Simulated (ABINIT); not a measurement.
Runs of ABINIT 10.8.3 (patched build) on TlBi2. It takes space group P6/mmm (No. 191, hexagonal). The conventional cell has a = 5.709 Å, b = 5.709 Å, c = 3.394 Å, α = 90.00°, β = 90.00°, γ = 120.00°. Bi (site symmetry -6m2) is surrounded by 5 Bi at 3.30 to 3.39 Å and 6 Tl at 3.71 Å. Tl (site symmetry 6/mmm) is surrounded by 2 Tl at 3.39 Å and 12 Bi at 3.71 Å. The cell is a database's computed one.

```tsv
task	level	potentials or basis	k mesh	cutoff (eV)	fine-grid cutoff	mesh quality	gap on the mesh (eV)	pressure (GPa)
single point	PBEsol	JTH PAW PBE v2.0	5 × 5 × 6	463	925.187 eV	not flagged	none	-
single point	PBEsol	JTH PAW PBE v2.0	8 × 8 × 10	463	925.187 eV	not flagged	none	-
single point	r2SCAN	JTH PAW PBE v2.0	2 × 2 × 3	544	1088.46 eV	coarse	none	-
band structure	PBEsol	JTH PAW PBE v2.0 sp	6 × 6 × 8	408	816.342 eV	not flagged	none	(a)
band structure	rPW86PBE	JTH PAW PBE v2.0	6 × 6 × 8	599	1197.3 eV	not flagged	none	4.0
```

Alike in all rows: no spin polarisation; cell as given; smearing fermi-dirac 0.05 eV.

**Question.** Estimate the missing entries.

**Answer.** (a) -1.7.

Caveats: some runs use coarse meshes; the PAW data sets were made with another functional, which shifts forces and pressure a little; spin-orbit coupling is left out, which moves the levels of the heavy elements; this set keeps more shells in the core, which shifts pressures and gaps (some runs).

A k mesh can miss the band edges, and the runs leave out spin-orbit coupling on Bi, Tl.

A gap of «none» marks a metal or a gap under the smearing width.

The runs don't all hold the same shells in valence.

Runs at the PBE level aren't shown here.

Wall time of the runs with 3 atoms in the input: PBEsol band structure, 52 s; r2SCAN single point, 55 s; PBEsol single point (2 runs), 64 s to 2.8 min each; rPW86PBE band structure, 6.4 min. They ran on one thread of Arm Neoverse V1. Launch command: `abinit run.abi > log 2>&1`. Each time covers all that its run computed. The hosts were shared with other jobs, which can slow a run.
